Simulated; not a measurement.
MnSe (F-43m): energy against the cell's spin moment

Geometry: a structure as deposited in COD; nothing is relaxed.

Settings: PBE, 11×11×11 k mesh, Fermi–Dirac smearing of 0.03 eV. PAW means the program on its default frozen-core files; LAPW is all-electron LAPW. Site moments are integrated in spheres about the atoms, whose radii differ between the methods.

The reference run was typed so:

```yaml
crystal:
  lattice:
    - [0.0, 2.91, 2.91]
    - [2.91, 0.0, 2.91]
    - [2.91, 2.91, 0.0]
  atoms:
    - { symbol: Mn, position: [0.0, 0.0, 0.0], spin: 4.0 }
    - { symbol: Se, position: [0.25, 0.25, 0.25] }
magnetization:
  spin_polarized: true
kpoints:
  mp_grid: { grid: [11, 11, 11] }
scf:
  occupations: { method: fermi_dirac, width: 0.03 }
  lower_state_search: "off"
hamiltonian:
  xc: pbe
  pseudopotentials: { kind: paw }
output:
  forces: true
  stress: true
  eigenvalues: true
  populations: true
  dos: { projected: true, de: 0.1, e_range: [-8, 5] }
  write_density: true
  write_potential: true
  elf: true
  volumetric_format: npy
```

Command: `dft run input.yaml --threads 1 --pin off --max-ram 3072MiB --backend cpu --events-out ev --progress --plain --runs-dir out`

The input for «total moment held at 6.15 μB» by PAW differs from it in these lines, output keys apart:

```diff
-    - { symbol: Mn, position: [0.0, 0.0, 0.0], spin: 4.0 }
+    - { symbol: Mn, position: [0.0, 0.0, 0.0], spin: 6.15 }
+  initial_magnetization: 6.15
+  spin_locking: { lock_magnetization: hard }
```

The input for «total moment held at 6.15 μB» by LAPW differs from it in these lines, output keys apart:

```diff
-    - { symbol: Mn, position: [0.0, 0.0, 0.0], spin: 4.0 }
+    - { symbol: Mn, position: [0.0, 0.0, 0.0], spin: 6.15 }
+  initial_magnetization: 6.15
+  spin_locking: { lock_magnetization: hard }
-  pseudopotentials: { kind: paw }
+  pseudopotentials: { kind: all_electron, lapw: { basis_error: 0.0005 } }
```

Each run fixes M = N↑ − N↓ with two Fermi levels; the holding field B = (E_F↑ − E_F↓)/2μB is the slope of the free energy against M over μB. Energies count from each method's free run. The held moment starts on the atoms that carry the free run's moments.

The free PAW run: Site moments (μB): Mn1 4.22, Se2 0.09. Cell moment 4.92 μB.

```tsv
M (μB/cell)	ΔF PAW (meV/cell)	ΔF LAPW (meV/cell)	B, PAW (T)	largest site moment, PAW (μB)	pressure, PAW (GPa)
0.00	+1698.0	+1701.5	–	0.00	?
1.62	+1417.3	+1416.5	-6275	1.68	-12.5
3.30	+602.0	+602.3	-9425	3.17	-6.7
4.43	+83.4	–	-5119	3.95	-0.7
5.41	+1086.8	+1086.9	?	4.32	7.2
6.15	+3260.7	+3261.3	+52743	4.45	13.2
7.38	+7312.5	–	+61902	4.66	23.6
```

**Question.** Give the missing entry: row "0.00", column "pressure, PAW (GPa)".

**Answer.** -15.2.

**Question.** What belongs in the row "5.41", column "B, PAW (T)"?

**Answer.** +48552.

Against an unpolarised PAW run, spin polarisation gains 849.0 meV per atom; the pressure goes from -15.2 to 2.9 GPa, the usual magnetovolume effect: the magnetic state wants the larger volume.

**Question.** Fit ΔF = E₀ + a₂M² + a₄M⁴ to the PAW points up to M = 6.15 μB, leaving out M = 3.30. What does the fit give, and how well does it predict the point left out?

**Answer.** E₀ = +1820.6 meV, a₂ = -225.75 meV/μB², a₄ = +6.947 meV/μB⁴, with a worst miss of 141.4 meV. At M = 3.30 it gives +186.0 meV against the computed +602.0. Since a₂ < 0 the minimum lies at M₀ = √(−a₂/2a₄) = 4.03 μB, against 4.92 μB from the free run.

**Question.** Check μB·B = dF/dM between M = 3.30 and 4.43 μB with the PAW numbers.

**Answer.** ΔF/ΔM = -518.6 meV / 1.13 = -459.0 meV per μB, which is -7929 T with μB = 0.05788 meV/T. The mean of the two holding fields is -7272 T. The slope equals the mean of B over the step, so the two agree where B(M) is nearly straight between its ends, and here they lie within a tenth of each other.

Separate runs put a uniform field on the spins (g = 2):

```
field (T)  M PAW (μB/cell)  M LAPW (μB/cell)
      500            4.940             4.941
     1000            4.952             4.952
```

The rows needn't lie on one branch: at M = 0 the run is unmagnetised, so slopes across such rows needn't follow B.

The runs typed with the search for lower states off end where their start leads. None of this fixes the real material's magnetic order: only patterns that fit the cell were computed, at zero temperature, with a functional that can overstate moments.

Timing: 19 timed runs behind this (inputs of 2 atoms) took 5.9 s to 1.7 min of wall time each (median 20 s), on one thread of Arm Neoverse V1. The hosts were shared with other jobs. The program was a development build.
